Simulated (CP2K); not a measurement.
## InTe: band structure with LDA

InTe:

```xyz
2
Lattice="4.3558 0.0000 0.0000 2.1779 3.7722 0.0000 2.1779 1.2574 3.5565" Properties=species:S:1:pos:R:3 pbc="T T T"
Te    4.3558    2.5148    1.7782
In    0.0000    0.0000    0.0000
```

| Item | Value |
| --- | --- |
| Program | CP2K 2026.2 |
| Task | band structure |
| Functional | LDA |
| Potentials or basis | GTH_POTENTIALS Te GTH-PADE-q6, In GTH-PADE-q13; TZVP-MOLOPT-PBE-GTH basis |
| Density cutoff | 6123 eV |
| k mesh | 8 × 8 × 8 |
| Occupations | fermi-dirac, width 0.05 eV |
| Spin | no spin polarisation |
| SCF solver | diagonalisation with k points |
| Quickstep method | GPW |
| EPS_DEFAULT | 1.0E-10 |
| EPS_SCF | 1.0E-6 |
| MAX_SCF | 100 |
| SCF_GUESS | ATOMIC |
| k points reduced by the point group | yes |
| Mesh centred on Gamma | yes |
| CHOLESKY | OFF |
| EPS_EIGVAL | 1.0E-7 |
| MIXING METHOD | BROYDEN_MIXING |
| MIXING ALPHA | 0.4 |
| NBUFFER | 8 |
| NGRIDS | 5 |
| Basis sets | Te TZVP-MOLOPT-PBE-GTH-q6, In TZVP-MOLOPT-PBE-GTH-q13 |
| Potentials | Te GTH-PADE-q6 of GTH_POTENTIALS, In GTH-PADE-q13 of GTH_POTENTIALS |
| ADDED_MOS | [10] |
| Points a segment of the path (NPOINTS) | 10 |
| Bands added on the path | 2 |
| REL_CUTOFF (Ry) | 60 Ry |
| MIXING BETA (1/bohr) | 1.5 1/bohr |
| CUTOFF of the grids | 450 Ry |

The pressure is -1.0 GPa, the band gap on the k mesh is none (metal or under the smearing width) and the mulliken charges are Te +0.20; In -0.20 e.

Levels at the corners of the path, in eV from the Fermi level:
```tsv
point	band 8	band 9	band 10	band 11	band 12	band 13
Γ	-1.67	-1.67	-1.67	5.37	5.37	5.37
X	-4.22	-3.32	-3.32	2.78	6.92	6.92
W	-4.49	-4.49	0.25	2.51	5.40	5.40
K	-4.88	-2.78	-1.55	4.02	4.71	5.89
Γ	-1.67	-1.67	-1.67	5.37	5.37	5.37
L	-1.39	-1.39	1.02	1.87	1.87	2.04
U	-4.88	-2.78	-1.55	4.02	4.71	5.89
W	-4.49	-4.49	0.25	2.51	5.40	5.40
L	-1.39	-1.39	1.02	1.87	1.87	2.04
K	-4.88	-2.78	-1.55	4.02	4.71	5.89
U	-4.88	-2.78	-1.55	4.02	4.71	5.89
X	-4.22	-3.32	-3.32	2.78	6.92	6.92
```

Wall time 37 s on 1 thread of Arm Neoverse V2 (shared host), peak memory 0.35 GiB.

Caveat: Mulliken charges move with the basis; spin-orbit coupling is left out, which moves the levels of the heavy elements; the basis of atomic orbitals isn't converged, which shifts pressures, moduli and gaps.
